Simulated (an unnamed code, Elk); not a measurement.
## HgS (P3_221): several responses side by side

The conventional cell has a = 4.145 Å, b = 4.145 Å, c = 9.496 Å, α = 90.00°, β = 90.00°, γ = 120.00°. Hg (atom 1) is surrounded by 2 S at 2.37 Å. Around S (atom 4) lie 2 Hg at 2.37 Å.

The unnamed code runs use the cell relaxed by PAW under their functional, Elk runs the cell as listed.

Task: How far does TB-mBJ open the gap? (TB-mBJ, all-electron APW+lo in Elk 11.2.3 with local patches, scalar-relativistic; a = 4.145, c = 9.496 Å; k mesh 6×6×4, Fermi-Dirac smearing of 0.027 eV, RKmax 7.5; semilocal: PBEsol on 6×6×4)

Result: Kohn-Sham gaps on a k mesh: semilocal gap = 1.34 eV, TB-mBJ gap = 2.14 eV, c = 1.28.

Task: How does it vibrate? (PBEsol, all-electron LAPW in the unnamed code, scalar-relativistic; a = 4.139, c = 9.408 Å; k mesh 6×6×2, fixed occupations, basis error target 0.5 meV/atom; q mesh 1×1×1)

Result: Harmonic phonons by finite displacements (no LO-TO term; negative means unstable): highest mode = 329 cm⁻¹, lowest optical at Γ = 31.4 cm⁻¹.

Task: How does it screen a field? (PBEsol, PAW on the unnamed code's default frozen-core files (fitted under PBE), scalar-relativistic; a = 4.139, c = 9.408 Å; k mesh 6×6×2, fixed occupations, cutoff 420 eV)

Result: Dielectric response and Born charges by linear response (direction means): ε∞ = 9.24, largest |Z*| = 2.09 e, ε₀ = 22.3.

Caveats: no spin-orbit coupling on heavy atoms; TB-mBJ has no energy functional, levels alone carry meaning (TB-mBJ); no dispersion correction, so the spacing and stiffness between layers or molecules are poor (phonons, field response); zone-boundary modes aren't tested (phonons, field response); frozen-core PAW files fitted under PBE, their cores solved anew for the functional of the run (field response); field response not resolved by the mesh (field response); semilocal gaps are low, so ε∞ comes out large.

Wall times, where recorded: PBEsol phonon run in the unnamed code (2 runs), 2.7 to 14 min each on 2 threads of AMD EPYC 7R43 (Zen 3). Each time covers all that its run computed. The hosts were shared with other jobs. The unnamed code was a development build.
